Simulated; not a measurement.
A plane-wave DFT run (scalar-relativistic PAW potentials unless the input names others): input and command.

```yaml
crystal:
  lattice:
    - [2.0158711, 2.0158711, 0.0]
    - [-2.0158711, 2.0158711, 0.0]
    - [0.34210467, 0.34210467, 4.0317422]
  atoms:
    - { symbol: Ge, position: [0.5115546522, 0.5, 0.4982288333] }
    - { symbol: Ge, position: [0.4884453478, 0.0, 0.2517711667] }
    - { symbol: Ge, position: [0.0115546522, 0.0, -0.0017711667] }
    - { symbol: Ge, position: [-0.0115546522, 0.5, 0.7517711667] }
basis:
  ecutwfc: 420
kpoints:
  mp_grid: { grid: [14, 14, 10] }
hamiltonian:
  xc: pbe
scf:
  occupations: { method: gaussian, width: 0.1 }
  max_iter: 80
output:
  forces: true
  eigenvalues: true
  stress: true
```

```bash
dft run input.yaml --threads 1 --pin off --max-ram 2560MiB --backend cpu --events-out ev --progress --plain --runs-dir out
```

Abridged log:
```
Basis set: ecut = 420 eV, 641 PW (Γ), exchange–correlation on 40×40×60 points (8 copies of the dense FFT grid, shifted against one another)
Bands: 34, of which v1, the nominal top of the filled ones, is band 28 counted from 1 (27 counted from 0)
Symmetry: 8 space group operations
k-points: 576 of 1960
SCF iter   1: F=—  HF=-17129.236913 eV  |F-HF|=—  |Δ(HF+E_count)|=         —  Δρ=3.04e-2  dr2=1.29e-1  ethr=1.77e-3  ⟨swp⟩=6.1  Hψ=76252  notcnv=0  defer=18
SCF iter   2: F=—  HF=-17129.190151 eV  |F-HF|=—  |Δ(HF+E_count)|=   4.68e-2  Δρ=1.56e-2  dr2=3.41e-2  ethr=2.30e-4  ⟨swp⟩=2.1  Hψ=28486  notcnv=0  defer=860
SCF iter   3: F=—  HF=-17129.174680 eV  |F-HF|=—  |Δ(HF+E_count)|=   1.55e-2  Δρ=4.31e-3  dr2=2.94e-3  ethr=6.09e-5  ⟨swp⟩=2.0  Hψ=37301  notcnv=0  defer=860
SCF iter   4: F=—  HF=-17129.173301 eV  |F-HF|=—  |Δ(HF+E_count)|=   1.38e-3  Δρ=9.01e-4  dr2=7.23e-5  ethr=5.24e-6  ⟨swp⟩=2.0  Hψ=34869  notcnv=0  defer=860
SCF iter   5: F=—  HF=-17129.173474 eV  |F-HF|=—  |Δ(HF+E_count)|=   1.73e-4  Δρ=1.12e-4  dr2=2.29e-6  ethr=1.29e-7  ⟨swp⟩=2.0  Hψ=34613  notcnv=0  defer=860
SCF iter   6: F=—  HF=-17129.173494 eV  |F-HF|=—  |Δ(HF+E_count)|=   2.01e-5  Δρ=3.50e-5  dr2=2.99e-7  ethr=4.10e-9  ⟨swp⟩=2.0  Hψ=31981  notcnv=0  defer=860
SCF iter   7: F=-17129.173494 eV  HF=-17129.173494 eV  |F-HF|=4.55e-9  |Δ(HF+E_count)|=   8.03e-9  Δρ=5.77e-6  dr2=8.93e-9  ethr=1.79e-10  ⟨swp⟩=8.9  Hψ=88439  notcnv=0
SCF 1 converged in 7 iterations: F = -17129.173494 eV  dr2 = 8.93e-9
SCF converged after 7 iterations
Free energy (F): -17129.173494 eV
Harris-Foulkes:  -17129.173494 eV  (|F-HF|=4.55e-9)
Internal energy: -17129.169799 eV  (E = F + TS)
E sigma→0 (E₀):  -17129.171646 eV
Entropy (-TS):   -0.003695 eV (-0.924 meV/atom)
Fermi energy:    30.372585 eV
--- Forces (eV/Å), atoms counted from 1 ---
  atom   1  Ge     7.36905033     7.36905033    -0.23930570
  atom   2  Ge    -7.36905033    -7.36905033     0.23930570
  atom   3  Ge     7.36905033     7.36905033    -0.23930570
  atom   4  Ge    -7.36905033    -7.36905033     0.23930570
--- Stress (GPa, compression-positive) ---
      651.167539      -1.771177     -27.549551
       -1.771177     651.167539     -27.549551
      -27.549550     -27.549550     664.607376
  P = ⅓ Tr σ = 655.6475 GPa (6556.475 kbar)
```

**Question.** The run was meant for a cell not far from equilibrium. What should be changed?

**Answer.** The fault is a lattice far too small (lattice vectors times 0.700). Setting it back cures it. The run converged all the same, with an energy at zero smearing 12.6 eV/atom above the reference's, pressure 655.65 GPa, largest force 10.424 eV/Å, no gap on the mesh, so convergence alone doesn't show that an input is right. A reference run of the cell with lattice vectors 2.8798 2.8798 0.0000; -2.8798 2.8798 0.0000; 0.4887 0.4887 5.7596 Å and the atoms in their places converged, and the end of its own relaxation has pressure 0.40 GPa, largest force 0.000 eV/Å, no gap on the mesh.

It took 17 s on 1 thread of Intel(R) Xeon(R) 6975P-C (Granite Rapids), on a shared host, peak memory 0.73 GiB.